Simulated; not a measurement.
Trial inputs on Te2Pd

The reference input for the program (plane-wave DFT with PAW):

```yaml
crystal:
  lattice:
    - [4.0700878408, 0.0, 0.0]
    - [-2.0350439204, 3.5247994658, 0.0]
    - [0.0, 0.0, 5.23308461]
  atoms:
    - { symbol: Te, position: [0.33333333, 0.66666667, 0.26109091] }
    - { symbol: Te, position: [0.66666667, 0.33333333, 0.73890909] }
    - { symbol: Pd, position: [0.0, 0.0, 0.0] }
basis:
  ecutwfc: 420
kpoints:
  mp_grid: { grid: [6, 6, 4] }
hamiltonian:
  xc: pbe
scf:
  occupations: { method: gaussian, width: 0.1 }
output:
  forces: true
  stress: true
  eigenvalues: true
```

Command:

```bash
dft run input.yaml --threads 1 --pin off --max-ram 1331MiB --backend cpu --events-out ev --progress --plain --runs-dir out
```

The run converges in 6 SCF iterations on 24 irreducible k-points: pressure 1.30 GPa, largest force 0.080 eV/Å, no gap.

Settings here are deliberately varied, not converged. Each trial's input is given as a difference from the reference's; energies are extrapolated to zero smearing where there is one, and pressure is positive in compression. Charged cells sit in a uniform background, and their pressures hang on that convention.

**Question.** Trial 1:

```diff
 basis:
-  ecutwfc: 420
+  ecutwfc: 210
+  ecutrho_ratio: 10
 kpoints:
-  mp_grid: { grid: [6, 6, 4] }
+  mp_grid: { grid: [3, 3, 1], shift: [0.5, 0.5, 0.5] }
 hamiltonian:
-  xc: pbe
+  xc: pbesol
+  dispersion: d4
 scf:
-  occupations: { method: gaussian, width: 0.1 }
+  occupations: { method: tetrahedron_uncorrected }
+  self_checks: high
 output:
-  forces: true
+  forces: false
```

What does the program give?

**Answer.** The run converges in 8 SCF iterations on 4 irreducible k-points: pressure -8.05 GPa (unreliable at so low a cutoff), gap on the sampled k-points 0.13 eV (the reference is a metal, so it comes from the sampling or the changed settings). It warns that the printed bands weren't solved further after the SCF; that the cutoff lies under the recommended one, 420 eV for these potentials; that the mesh lowers the symmetry.

**Question.** Trial 2:

```diff
 basis:
+  precision: f64
 kpoints:
-  mp_grid: { grid: [6, 6, 4] }
+  mp_grid: { grid: [2, 1, 1] }
 hamiltonian:
-  xc: pbe
+  xc: pbesol
+  hubbard: { sites: [{ species: Pd, l: d, u_eff: 3.3 }], projectors: atomic }
 scf:
-  occupations: { method: gaussian, width: 0.1 }
+  occupations: { method: cold, width: 0.0042 }
```

What does the program give?

**Answer.** The run converges in 9 SCF iterations on 2 irreducible k-points: pressure 4.86 GPa, largest force 1.475 eV/Å, no gap. It warns that the count of filled bands differs between k-points; that the mesh lowers the symmetry. Under a U the state reached may not be the lowest.

**Question.** Trial 3:

```diff
+total_charge: -2
 kpoints:
-  mp_grid: { grid: [6, 6, 4] }
+  mp_grid: { kspacing: 0.72 }
 scf:
+  mixing: { ndim: -1 }
+  max_iter: 91
```

What does the program give?

**Answer.** The program refuses the input:

```text
Error: YAML parse error: error: line 19 column 19: invalid u64
```

Next try, with these keys changed back:

```diff
 scf:
-  mixing: { ndim: -1 }
```

The run converges in 11 SCF iterations on 6 irreducible k-points: pressure 11.75 GPa (with the neutralising background of the charged cell), largest force 1.493 eV/Å, no gap.

**Question.** Trial 4:

```diff
 basis:
-  ecutwfc: 420
+  ecutwfc: "24 Ry"
 kpoints:
-  mp_grid: { grid: [6, 6, 4] }
+  mp_grid: { grid: [6, 7, 3] }
```

What does the program give?

**Answer.** The run converges in 6 SCF iterations on 64 irreducible k-points: energy 27.2 meV per atom above the reference, pressure 1.41 GPa, largest force 0.144 eV/Å, no gap. It warns that the cutoff lies under the recommended one, 420 eV for these potentials; that the mesh lowers the symmetry.

**Question.** Trial 5:

```diff
 hamiltonian:
-  xc: pbe
+  xc: revpbe
 scf:
-  occupations: { method: gaussian, width: 0.1 }
+  occupations: { method: methfessel_paxton, width: 0.017 }
+  convergence: { dr2_threshold: "1e-8 eV" }
```

How does this run end?

**Answer.** The run converges in 8 SCF iterations on 24 irreducible k-points: pressure 2.70 GPa, largest force 0.132 eV/Å, no gap. It warns that the SCF threshold is loose for the stress. Forces of revPBE on these PAW sets can be off by 10 %.

**Question.** Trial 6:

```diff
 kpoints:
-  mp_grid: { grid: [6, 6, 4] }
+  mp_grid: { grid: [3, 3, 2] }
 scf:
-  occupations: { method: gaussian, width: 0.1 }
+  occupations: { method: fermi_dirac, width: "0.02 Ry" }
+accuracy: medium
```

What does the program give?

**Answer.** The run converges in 6 SCF iterations on 6 irreducible k-points: energy 36.2 meV per atom above the reference, pressure 2.69 GPa, no gap.

**Question.** Trial 7:

```diff
-basis:
-  ecutwfc: 420
+basis: {}
 hamiltonian:
-  xc: pbe
+  xc: pw92
```

How does this run end?

**Answer.** The run converges in 7 SCF iterations on 24 irreducible k-points: pressure -4.79 GPa, largest force 0.262 eV/Å, no gap.

**Question.** Trial 8:

```diff
+total_charge: 0.5
 basis:
+  ecutrho_ratio: 8
 kpoints:
-  mp_grid: { grid: [6, 6, 4] }
+  mp_grid: { grid: [3, 3, 2], shift: [0, 0, 0.5] }
 scf:
-  occupations: { method: gaussian, width: 0.1 }
+  occupations: { method: gaussian, width: 0.031 }
```

What does the program give?

**Answer.** The run converges in 12 SCF iterations on 4 irreducible k-points: pressure -0.62 GPa (with the neutralising background of the charged cell), largest force 0.330 eV/Å, no gap.

**Question.** Trial 9:

```diff
 basis:
-  ecutwfc: 420
+  ecutwfc: "9 Ha"
 hamiltonian:
+  hubbard:
+    sites: [{ species: Te, l: p, u_eff: 3.0, u: 4.0 }]
+    projectors: atomic
 scf:
+  max_iter: 71
```

What happens?

**Answer.** The program refuses the input:

```text
Error: inconsistent input (hamiltonian.hubbard.sites[].u_eff, hamiltonian.hubbard.sites[].u, hamiltonian.hubbard.sites[].exx): hamiltonian.hubbard: set exactly one of `u_eff:` (Dudarev), `u:`/`j:` (Liechtenstein), or `exx:` (on-site exact exchange) on an entry
```

Next try, with these keys changed back:

```diff
 hamiltonian:
-  hubbard:
-    sites: [{ species: Te, l: p, u_eff: 3.0, u: 4.0 }]
-    projectors: atomic
```

The run converges in 7 SCF iterations on 24 irreducible k-points: energy 1.51 eV per atom above the reference, pressure 1.22 GPa (unreliable at so low a cutoff), largest force 0.236 eV/Å (unreliable too), no gap. It warns that the cutoff lies under the recommended one, 420 eV for these potentials.

**Question.** Trial 10:

```diff
 basis:
-  ecutwfc: 420
+  ecutrho_ratio: 3
 kpoints:
-  mp_grid: { grid: [6, 6, 4] }
+  mp_grid: { grid: [3, 3, 2] }
 hamiltonian:
+  pseudopotentials: { kind: nc }
 scf:
+  n_extra_bands: 2
+  max_iter: 20
```

How does this run end?

**Answer.** The run converges in 11 SCF iterations on 6 irreducible k-points: at 1120 eV, the cutoff that these potentials take when none is typed, pressure 2.52 GPa, largest force 0.014 eV/Å, no gap. It warns that the density cutoff lies under the recommended one.

Cost: 11 of the runs behind this (inputs of 3 atoms) needed 2.5 to 15 s of wall time each (median 3.9 s), on one thread (processor not recorded). For example: PBEsol+D4 single point, 2.5 s; PBEsol+U single point, 2.7 s; PBE single point (7 runs), 2.6 to 15 s each; revPBE single point, 7.1 s. The times give a sense of scale, and aren't a controlled comparison. The program was a development build.
